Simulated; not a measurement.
# Band structure of HfTc

```xyz
2
Lattice="3.2700 0.0000 0.0000 0.0000 3.2700 0.0000 0.0000 0.0000 3.2700" Properties=species:S:1:pos:R:3 pbc="T T T"
Hf    0.0000    0.0000    0.0000
Tc    1.6350    1.6350    1.6350
```

Atoms are numbered in the order listed.

The cell is COD entry 1523439, as deposited and not checked against the literature; nothing was relaxed.

Spin polarisation is left out, and whether a magnetic state lies lower isn't shown here.

The calculation used DFT, PBE, all-electron LAPW, Dirac equation with spin-orbit coupling.

The runs use a Γ-centred 13×13×13 k mesh, Fermi–Dirac smearing of 0.05 eV, basis error target 0.5 meV/atom, no spin polarisation.

Points in fractions of the reciprocal vectors of this cell: Γ (0, 0, 0), X (0, 0.5, 0), M (0.5, 0.5, 0), R (0.5, 0.5, 0.5). The path runs Γ–X–M–Γ–R–X–R–M. Energies are in eV from the Fermi level; (×n) counts levels within 4 meV of each other, which need not be degenerate by symmetry.

Question: Is there a gap?

Answer: none: bands cross the Fermi level, a metal.

Question: List the levels between -20 and 9.5 eV at the symmetry points.

Answer: 
Γ: -11.76 (×6), -10.02 (×4), -10.01 (×4), -6.88 (×2), -3.82 (×4), -0.28 (×4), -0.08 (×2), 3.36 (×4), 6.52 (×4), 6.95 (×2), 8.13 (×2)
X: -11.76 (×2), -11.76 (×4), -10.03 (×2), -10.03 (×2), -10.02 (×2), -10.00 (×2), -3.27 (×2), -2.92 (×2), -1.93 (×2), -0.46 (×2), -0.23 (×2), -0.04 (×2), 0.70 (×2), 2.20 (×2), 2.47 (×2), 2.74 (×2), 4.90 (×2), 6.85 (×2)
M: -11.76 (×4), -11.75 (×2), -10.03 (×4), -10.00 (×4), -4.16 (×2), -3.90 (×2), -1.92 (×2), -1.90 (×2), 1.69 (×2), 1.74 (×2), 2.24 (×2), 2.30 (×2), 4.05 (×2), 6.66 (×2), 6.80 (×2), 7.07 (×2)
R: -11.76 (×4), -11.75 (×2), -10.03 (×2), -10.01 (×2), -10.01 (×4), -2.13 (×2), -1.61 (×4), -0.86 (×2), -0.76 (×4), 1.83 (×4), 7.00 (×4), 8.13 (×2), 9.08 (×2)

Time and hardware: the run behind this (2 atoms in its input) took 10 min on one thread of Arm Neoverse V1, with a peak memory of 1.2 GiB. The command was `dft run input.yaml --threads 1 --pin off --max-ram 2048MiB --backend cpu --events-out ev --progress --plain --runs-dir out`. The host was shared with other jobs. The program was a development build.
